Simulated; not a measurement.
**NaCl: Li on the Na sites**

All numbers below come from an electronic-structure code, DFT PBEsol, scalar-relativistic, plane waves, PAW. Settings: 420 eV cutoff, 6×6×6 k-mesh, Gaussian smearing of 0.02 eV, no spin polarisation.

Starting point, cell and atoms relaxed:

```xyz
6
Lattice="0.0000 2.8010 -2.8010 5.6020 0.0000 0.0000 -2.8010 -5.6020 -2.8010" Properties=species:S:1:pos:R:3 pbc="T T T"
Na   -2.8010   -2.8010   -5.6020
Na    0.0000   -2.8010   -2.8010
Na    2.8010    0.0000   -2.8010
Cl    2.8010    0.0000    0.0000
Cl    2.8010   -2.8010   -2.8010
Cl    0.0000    0.0000   -2.8010
```

Li takes some of the 3 Na sites (atoms counted from 1 in the order above); cell and atoms are relaxed within the symmetry of each ordered start. The mixing energy is per mixed site over the two end members in this structure and cell, which needn't be the stable phases, so a gain doesn't show that the mixture is stable. These are small ordered cells, not random alloys. Gaps are Kohn–Sham gaps over the whole zone.

```json
{"x(Li)": "0.000", "sites with Li": "none", "ΔH_mix (meV/site)": "0.0", "V (Å³/atom)": "21.98", "excess V (%)": "0.00", "space group": "Fm-3m (225)", "gap (eV)": "5.01"}
{"x(Li)": "0.333", "sites with Li": "2", "ΔH_mix (meV/site)": "39.1", "V (Å³/atom)": "20.11", "excess V (%)": "0.29", "space group": "Immm (71)", "gap (eV)": "5.24"}
{"x(Li)": "0.667", "sites with Li": "1 3", "ΔH_mix (meV/site)": "41.5", "V (Å³/atom)": "18.25", "excess V (%)": "0.74", "space group": "Immm (71)", "gap (eV)": "5.63"}
{"x(Li)": "1.000", "sites with Li": "all", "ΔH_mix (meV/site)": "0.0", "V (Å³/atom)": "16.19", "excess V (%)": "0.00", "space group": "Fm-3m (225)", "gap (eV)": "6.36"}
```

Cost: 4 runs of about 1.7 core-minutes in all, on Arm Neoverse V1 (shared hosts).